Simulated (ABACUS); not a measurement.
**TlI: equation of state with PBE**

TlI:

```
Tl I
1.0
     4.19800    0.00000    0.00000
     0.00000    4.19800    0.00000
     0.00000    0.00000    4.19800
Tl I
1 1
Cartesian
  0.0000 0.0000 0.0000
  2.0990 2.0990 2.0990
```

| Quantity | Value |
| --- | --- |
| Program | ABACUS 3.10.1 |
| Task | equation of state |
| Functional | PBE |
| Potentials or basis | PseudoDojo NC SR 0.4.1 PBE standard |
| Cutoff | 966 eV |
| Density cutoff | 3864 eV |
| Basis | plane waves |
| k mesh | 6 × 6 × 6 |
| Occupations | fermi-dirac, width 0.05 eV |
| Spin | no spin polarisation |
| Radial cutoff of the potentials (pseudo_rcut) | 10 bohr |
| SCF threshold on the density | 1e-08 |
| Max SCF steps | 100 |
| Eigensolver | dav |
| Mixing | broyden |
| Mixing share | 0.7 |
| Symmetry key | 1 |
| Bands | 14 |

```
Equilibrium volume : 39.34 Å³/atom (rough: see the caveat)
Bulk modulus       : 16.6 GPa (rough)
```

Energy against volume, from the lowest point:
```
volume (Å³/atom)  energy (meV/atom)
          34.772              35.30
          35.511              23.73
          36.251              14.79
          36.991               8.20
          37.731               3.68
          38.471               1.01
          39.211               0.00
```

All runs of the series together: 31 s on 4 threads of Intel(R) Xeon(R) 6975P-C (Granite Rapids), on a shared host.

Caveat: the minimum lies near or beyond the end of the volumes run. The run has no spin-orbit coupling, so splittings on I, Tl are missing.
